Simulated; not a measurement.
MnSb:

```
Sb Mn
1.0
     4.15000    0.00000    0.00000
    -2.07500    3.59401    0.00000
     0.00000    0.00000    5.78000
Sb Mn
2 2
Direct
  0.66667 0.33333 0.75000
  0.33333 0.66667 0.25000
  0.00000 0.00000 0.50000
  0.00000 0.00000 0.00000
```

```yaml
Program: an electronic-structure code
Task: relaxation of cell and atoms
Functional: PBEsol
Dispersion: D3(BJ)
Potentials_or_basis: built-in PAW
Cutoff: "420 eV (not typed: the program's choice for these potentials)"
k_mesh: 7 × 7 × 5
Occupations: fermi-dirac, width 0.05 eV
Spin: collinear spin, ferromagnetic start
Starting_moments: "[0.0, 0.0, 4.0, 4.0] μB"
```

At the start: volume 21.55 Å³/atom.

Question: How do energy, volume and symmetry change on relaxing?

Answer: It ends after 6 steps and the volume is 17.82 Å³/atom (-17.3 %); space group P6_3/mmc (No. 194, to 0.05 Å); moment 5.14 μB per cell.

Step by step:
```
step  energy change (eV)  largest force (eV/Å)  volume (Å³)
   1              0.0000                0.0000        86.21
   2             -0.5031                0.0000        75.13
   3             -0.5482                0.0000        69.81
   4             -0.5558                0.0000        71.38
   5             -0.5559                0.0000        71.28
   6             -0.5516                0.0000        71.28
```

Final structure:
```
Sb Mn
1.0
     3.92731    0.00000    0.00000
    -1.96365    3.40115    0.00000
     0.00000    0.00000    5.33675
Sb Mn
2 2
Direct
  0.66667 0.33333 0.75000
  0.33333 0.66667 0.25000
  0.00000 0.00000 0.50000
  0.00000 0.00000 0.00000
```

Caveat: the volume moved by over 15 %; the plane-wave basis is chosen anew once the cell has moved, so the energies of steps on either side of that aren't comparable; the volume moved by -17 % from the deposited cell, more than functionals usually miss; only a ferromagnetic start was run, and an antiferromagnetic order may lie lower in energy; the PAW data sets come from PBE, with cores solved anew for the run's functional, which leaves a small shift of forces and pressure.

The PBEsol+D3(BJ) cell relaxation behind this (4 atoms in its input) needed 18 s (wall time) on 2 threads of Intel Xeon 6975P-C (Granite Rapids), with a peak memory of 0.53 GiB. Command: `dft run input.yaml --threads 2 --pin off --max-ram 5632MiB --backend cpu --events-out ev --progress --plain --runs-dir out`. The host was shared, and the program was a development build.
